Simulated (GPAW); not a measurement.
# AlN (P6_3mc) in GPAW: notebook

The runs below take AlN through relaxation of cell and atoms, single point, with BLYP, PBE.

All numbers are computed with GPAW 26.7.0; they aren't measurements. Logs are shortened: lines on timing, memory, paths and dates and some standing lists are left out, and cuts for length are marked. The log counts tension as positive stress, the text compression.

**The experiment to reproduce.**

“Self-assembly of well-separated AlN nanowires directly on sputtered metallic TiN films”, 2019, arxiv:1910.07391 quotes, for a bulk crystal of AlN at 10 K: band gap 6.034 eV (an exciton energy, a little under the gap).

The runs below are set against these values where they give the same quantity.

## 1. The crystal as given

It takes space group P6_3mc (No. 186, hexagonal). Conventional cell: a = 3.113 Å, b = 3.113 Å, c = 4.981 Å, α = 90.00°, β = 90.00°, γ = 120.00°. Al (site symmetry 3m) is surrounded by 4 N at 1.89 Å. Around N (site symmetry 3m) lie 4 Al at 1.89 Å.

## 2. Relaxation of cell and atoms, BLYP

run.py reads:

```python
from ase.filters import FrechetCellFilter
from ase.io import read, write
from ase.optimize import LBFGS
from gpaw import GPAW, PW, setup_paths

setup_paths.insert(0, '.')

atoms = read('AlN.xyz')

calc = GPAW(mode=PW(800),
            xc='BLYP',
            kpts={'size': (7, 7, 4), 'gamma': True},
            occupations={'name': 'fermi-dirac', 'width': 0.05},
            nbands=18,
            convergence={'density': 1e-06, 'energy': 1e-06, 'eigenstates': 1e-10},
            eigensolver='davidson',
            maxiter=150,
            txt='gpaw.txt')
atoms.calc = calc
opt = LBFGS(FrechetCellFilter(atoms), trajectory='relax.traj', logfile='-')
done = opt.run(fmax=0.02, steps=40)
calc.write('gs.gpw')
write('result.traj', atoms)
print('Converged:', done)
print('Cell:', atoms.cell.cellpar().round(4))
print('Volume:', round(atoms.get_volume(), 4))
print(atoms.get_scaled_positions().round(5))
```

AlN.xyz reads:

```xyz
4
Lattice="3.1130000000 0.0000000000 0.0000000000 -1.5565000000 2.6959370820 0.0000000000 0.0000000000 0.0000000000 4.9810000000" Properties=species:S:1:pos:R:3 pbc="T T T"
Al     1.5565000002      0.8986456939      2.4905000000
Al    -0.0000000002      1.7972913881      0.0000000000
N      1.5565000002      0.8986456939      4.3832800000
N     -0.0000000002      1.7972913881      1.8927800000
```

Potentials or basis: PAW data sets generated in the run's folder for this functional, pw.

The run is started by

```bash
$ gpaw-setup -f BLYP Al N
$ OMP_NUM_THREADS=1 python run.py
```

gpaw.txt:

```text
__  _  _
 | _ |_)|_||  |
 |__||  | ||/\| - 26.7.0

Input parameters:
  mode=PW(ecut=800.0),
  convergence={'density': 1e-06, 'energy': 1e-06, 'eigenstates': 1e-10},
  eigensolver=Davidson(niter=2),
  kpts=MonkhorstPack(size=(7, 7, 4), gamma=True),
  maxiter=150,
  nbands=18,
  occupations=Occupations(name='fermi-dirac', width=0.05),
  xc=XC(name='BLYP')

Diagonalizing LCAO Hamiltonian
Converting LCAO to pw mode

           N

           Al
        N

        Al

Atoms  # Å, Bohr magnetons
|   | symbol |         x |        y |        z |    initial magnetic moments |
|---|--------|-----------|----------|----------|-----------------------------|
| 0 |     Al |  1.556500 | 0.898646 | 2.490500 | ( 0.0000,  0.0000,  0.0000) |
| 1 |     Al | -0.000000 | 1.797291 | 0.000000 | ( 0.0000,  0.0000,  0.0000) |
| 2 |      N |  1.556500 | 0.898646 | 4.383280 | ( 0.0000,  0.0000,  0.0000) |
| 3 |      N | -0.000000 | 1.797291 | 1.892780 | ( 0.0000,  0.0000,  0.0000) |

Unit cell  # Å
| periodic |         x |        y |        z |  lengths |     angles |
|----------|-----------|----------|----------|----------|------------|
|      yes |  3.113000 | 0.000000 | 0.000000 | 3.113000 |  90.000000 |
|      yes | -1.556500 | 2.695937 | 0.000000 | 3.113000 |  90.000000 |
|      yes |  0.000000 | 0.000000 | 4.981000 | 4.981000 | 120.000000 |

Number of symmetries: 6
Symmetry operations  # r_c * U_cc + t_c -> r_c
|   | kind |            matrix            |
|---|------|------------------------------|
| 0 |  σ   |  1, 1, 0,  0,-1, 0,  0, 0, 1 |
| 1 |  E   |  1, 0, 0,  0, 1, 0,  0, 0, 1 |
| 2 |  C3  |  0, 1, 0, -1,-1, 0,  0, 0, 1 |
| 3 |  σ   |  0,-1, 0, -1, 0, 0,  0, 0, 1 |
| 4 |  σ   | -1, 0, 0,  1, 1, 0,  0, 0, 1 |
| 5 |  C3  | -1,-1, 0,  1, 0, 0,  0, 0, 1 |
[... 125 lines left out ...]
convergence criteria:
- Maximum integral of absolute [dens]ity change: 1e-06 electrons / valence electron
- Maximum [total energy] change in last 3 cyles: 1e-06 eV / valence electron
- Maximum integral of absolute [eigenst]ate change: 1e-10 eV^2 / valence electron
maximum number of iterations: 150

SCF iterations
|iter     | |      energy | eigst |  dens |
|---------|-|-------------|-------|-------|
|iter:   1| |  -32.703600 | -0.25 |       |
|iter:   2| |  -31.439214 | -1.75 | -0.52 |
|iter:   3| |  -27.797047 | -0.73 | -0.57 |
|iter:   4| |  -27.795040 | -2.29 | -1.20 |
|iter:   5| |  -27.804236 | -3.38 | -1.51 |
|iter:   6| |  -27.804307 | -4.69 | -2.70 |
|iter:   7| |  -27.804351 | -5.62 | -3.04 |
|iter:   8| |  -27.804349 | -6.99 | -3.85 |
|iter:   9| |  -27.804349c| -8.16 | -4.24 |
|iter:  10| |  -27.804350c| -8.82 | -4.68 |
|iter:  11| |  -27.804350c|-10.41c| -5.67 |
|iter:  12| |  -27.804350c|-11.52c| -6.26c|
[... 285 lines left out ...]
Stress tensor  # eV/Ang^3
|         x |         y |         z |
|-----------|-----------|-----------|
| -0.033296 |  0.000000 |  0.000000 |
|  0.000000 | -0.033296 |  0.000000 |
|  0.000000 |  0.000000 | -0.042384 |

Forces  # eV/Ang
|       x |       y |        z |
|---------|---------|----------|
| 0.00000 | 0.00000 | -0.06154 |  # Al   0
| 0.00000 | 0.00000 | -0.06155 |  # Al   1
| 0.00000 | 0.00000 |  0.06135 |  # N    2
| 0.00000 | 0.00000 |  0.06101 |  # N    3

Interpolating wave functions to new cell

           N

           Al
        N
[... 243 lines left out ...]
Atoms  # Å, Bohr magnetons
|   | symbol |         x |        y |         z |    initial magnetic moments |
|---|--------|-----------|----------|-----------|-----------------------------|
| 0 |     Al |  1.571818 | 0.907490 |  2.515596 | ( 0.0000,  0.0000,  0.0000) |
| 1 |     Al | -0.000000 | 1.814979 | -0.006078 | ( 0.0000,  0.0000,  0.0000) |
| 2 |      N |  1.571818 | 0.907490 |  4.444196 | ( 0.0000,  0.0000,  0.0000) |
| 3 |      N | -0.000000 | 1.814979 |  1.922487 | ( 0.0000,  0.0000,  0.0000) |

Unit cell  # Å
| periodic |         x |         y |        z |  lengths |     angles |
|----------|-----------|-----------|----------|----------|------------|
|      yes |  3.143636 | -0.000000 | 0.000000 | 3.143636 |  90.000000 |
|      yes | -1.571818 |  2.722469 | 0.000000 | 3.143636 |  90.000000 |
|      yes |  0.000000 | -0.000000 | 5.043349 | 5.043349 | 120.000000 |

Number of symmetries: 6
Symmetry operations  # r_c * U_cc + t_c -> r_c
|   | kind |            matrix            |
|---|------|------------------------------|
| 0 |  σ   |  1, 1, 0,  0,-1, 0,  0, 0, 1 |
| 1 |  E   |  1, 0, 0,  0, 1, 0,  0, 0, 1 |
| 2 |  C3  |  0, 1, 0, -1,-1, 0,  0, 0, 1 |
| 3 |  σ   |  0,-1, 0, -1, 0, 0,  0, 0, 1 |
| 4 |  σ   | -1, 0, 0,  1, 1, 0,  0, 0, 1 |
| 5 |  C3  | -1,-1, 0,  1, 0, 0,  0, 0, 1 |
[... 422 lines left out ...]
Gap: 4.234 eV
Transition (v -> c):
  (s=0, k=0, n=7, [0.00, 0.00, 0.00]) -> (s=0, k=0, n=8, [0.00, 0.00, 0.00])
No difference between direct/indirect transitions

Stress tensor  # eV/Ang^3
|         x |        y |         z |
|-----------|----------|-----------|
|  0.001669 | 0.000000 | -0.000000 |
|  0.000000 | 0.001669 |  0.000000 |
| -0.000000 | 0.000000 | -0.000902 |

Forces  # eV/Ang
|        x |       y |        z |
|----------|---------|----------|
|  0.00000 | 0.00000 |  0.02367 |  # Al   0
|  0.00000 | 0.00000 |  0.02365 |  # Al   1
| -0.00000 | 0.00000 | -0.02419 |  # N    2
| -0.00000 | 0.00000 | -0.02417 |  # N    3

Interpolating wave functions to new cell

           N

           Al
        N

        Al

Atoms  # Å, Bohr magnetons
|   | symbol |         x |        y |         z |    initial magnetic moments |
|---|--------|-----------|----------|-----------|-----------------------------|
| 0 |     Al |  1.572791 | 0.908052 |  2.520852 | ( 0.0000,  0.0000,  0.0000) |
| 1 |     Al | -0.000000 | 1.816103 | -0.002755 | ( 0.0000,  0.0000,  0.0000) |
| 2 |      N |  1.572791 | 0.908052 |  4.444239 | ( 0.0000,  0.0000,  0.0000) |
| 3 |      N | -0.000000 | 1.816103 |  1.920608 | ( 0.0000,  0.0000,  0.0000) |

Unit cell  # Å
| periodic |         x |         y |        z |  lengths |     angles |
|----------|-----------|-----------|----------|----------|------------|
|      yes |  3.145583 | -0.000000 | 0.000000 | 3.145583 |  90.000000 |
|      yes | -1.572791 |  2.724155 | 0.000000 | 3.145583 |  90.000000 |
|      yes | -0.000000 |  0.000000 | 5.047216 | 5.047216 | 120.000000 |

Number of symmetries: 6
Symmetry operations  # r_c * U_cc + t_c -> r_c
|   | kind |            matrix            |
|---|------|------------------------------|
| 0 |  σ   |  1, 1, 0,  0,-1, 0,  0, 0, 1 |
| 1 |  E   |  1, 0, 0,  0, 1, 0,  0, 0, 1 |
| 2 |  C3  |  0, 1, 0, -1,-1, 0,  0, 0, 1 |
| 3 |  σ   |  0,-1, 0, -1, 0, 0,  0, 0, 1 |
| 4 |  σ   | -1, 0, 0,  1, 1, 0,  0, 0, 1 |
| 5 |  C3  | -1,-1, 0,  1, 0, 0,  0, 0, 1 |
[... 196 lines left out ...]
Forces  # eV/Ang
|        x |        y |        z |
|----------|----------|----------|
|  0.00000 |  0.00000 |  0.00389 |  # Al   0
|  0.00000 |  0.00000 |  0.00387 |  # Al   1
| -0.00000 | -0.00000 | -0.00430 |  # N    2
|  0.00000 | -0.00000 | -0.00434 |  # N    3

# Writing to gs.gpw (mode='')
```

It took 2 min on 1 thread of Arm Neoverse V1, shared host; peak memory 0.23 GiB.

What came out:

```yaml
Free_energy: -27.8411 eV
Relaxed_volume: 10.81 Å³/atom
Relaxed_cell: a = 3.146 Å, b = 3.146 Å, c = 5.047 Å, α = 90.00°, β = 90.00°, γ = 120.00°
Space_group_after_relaxing_to_0.05_Å: P6_3mc (No. 186)
Energy_gained_by_relaxing: 9.2 meV/atom
Ionic_steps: 6
Pressure_after_relaxing: -0.1 GPa
Largest_force_after_relaxing: 0.004 eV/Å
Band_gap_on_the_k_mesh: 4.24 eV, direct
```

Forces in eV/Å, atoms in the order of the input:
```
Al   0.000  0.000  0.004
Al   0.000  0.000  0.004
N    0.000  0.000 -0.004
N    0.000  0.000 -0.004
```

Step by step:
| step | energy change (eV) | largest force (eV/Å) | pressure (GPa) | volume (Å³) |
| --- | --- | --- | --- | --- |
| 1 | 0.0000 | 0.1160 | 6.87 | 41.80 |
| 2 | -0.0095 | 0.0615 | 5.82 | 42.00 |
| 3 | -0.0344 | 0.1043 | 0.87 | 43.03 |
| 4 | -0.0357 | 0.0816 | 0.29 | 43.16 |
| 5 | -0.0367 | 0.0242 | -0.13 | 43.26 |
| 6 | -0.0367 | 0.0043 | -0.08 | 43.25 |

Final structure:
```
Al N
1.0
     3.14558    0.00000    0.00000
    -1.57279    2.72415    0.00000
     0.00000    0.00000    5.04722
Al N
2 2
Direct
  0.66667 0.33333 0.49945
  0.33333 0.66667 0.99945
  0.66667 0.33333 0.88053
  0.33333 0.66667 0.38053
```

Levels at points of the mesh, in eV from the valence-band top:
| k point | band 5 | band 6 | band 7 | band 8 | band 9 | band 10 | band 11 | band 12 |
| --- | --- | --- | --- | --- | --- | --- | --- | --- |
| (0.00, 0.00, 0.00) | -0.81 | -0.18 | -0.18 | 0.00 | 4.24 | 6.60 | 10.59 | 11.07 |
| (0.00, 0.00, 0.50) | -0.50 | -0.50 | -0.50 | -0.50 | 6.44 | 6.44 | 10.26 | 10.26 |

Caveat: the real-space grid changes only in steps as the cell moves. Expect the measured gap to be larger: semilocal functionals such as BLYP lack the derivative discontinuity.

## 3. Single point, PBE

AlN.xyz is that of step 2.

Potentials or basis: GPAW PAW data sets (gpaw-data 1.2.1), pw.

The run is started by

```bash
$ OMP_NUM_THREADS=1 gpaw run AlN.xyz -p 'mode=PW(800),xc=PBE,kpts={size:(10,10,6),gamma:True},occupations={name:fermi-dirac,width:0.05},nbands=18,convergence={density:1e-05,energy:1e-05},maxiter=150,txt=gpaw.txt' --properties efs -w gs.gpw
```

Wall time 58 s (1 thread of Arm Neoverse V1, shared host); peak memory 0.22 GiB.

Results (log left out):

```
Free energy            : -29.7064 eV
Pressure               : 4.6 GPa
Largest force          : 0.133 eV/Å
Band gap on the k mesh : 4.23 eV, direct
```

Forces on the atoms (eV/Å):
```
Al   0.000  0.000 -0.133
Al   0.000  0.000 -0.133
N    0.000  0.000  0.133
N    0.000  0.000  0.133
```

Stress tensor (GPa, compression positive):
```
4.09 0.00 0.00
0.00 4.09 0.00
0.00 0.00 5.68
```

Levels at points of the mesh, in eV from the valence-band top:
| k point | band 5 | band 6 | band 7 | band 8 | band 9 | band 10 | band 11 | band 12 |
| --- | --- | --- | --- | --- | --- | --- | --- | --- |
| (0.00, 0.00, 0.00) | -0.83 | -0.18 | -0.18 | 0.00 | 4.23 | 6.67 | 10.62 | 11.16 |
| (0.00, 0.00, 0.50) | -0.52 | -0.52 | -0.52 | -0.52 | 6.48 | 6.48 | 10.35 | 10.35 |
| (0.50, 0.50, 0.00) | -3.33 | -2.06 | -1.77 | -0.66 | 5.81 | 5.82 | 8.21 | 10.30 |
| (0.50, 0.50, 0.50) | -1.44 | -1.44 | -1.35 | -1.35 | 5.32 | 5.32 | 9.29 | 9.29 |

## 4. Comparison with measurements

Step 3. A measured gap of AlN is 6.034 eV (an exciton energy, a little under the gap; 10 K; quoted in “Self-assembly of well-separated AlN nanowires directly on sputtered metallic TiN films”, 2019, arxiv:1910.07391); the calculated 4.23 eV misses it by -1.80 eV. 2 values of this kind are on record (6.034 to 6.0343 eV); this one was drawn at random. The value is that of PBE on a finite k mesh, which can miss the band edges, without temperature or zero-point motion. Semilocal functionals fall short of measured gaps as a rule.
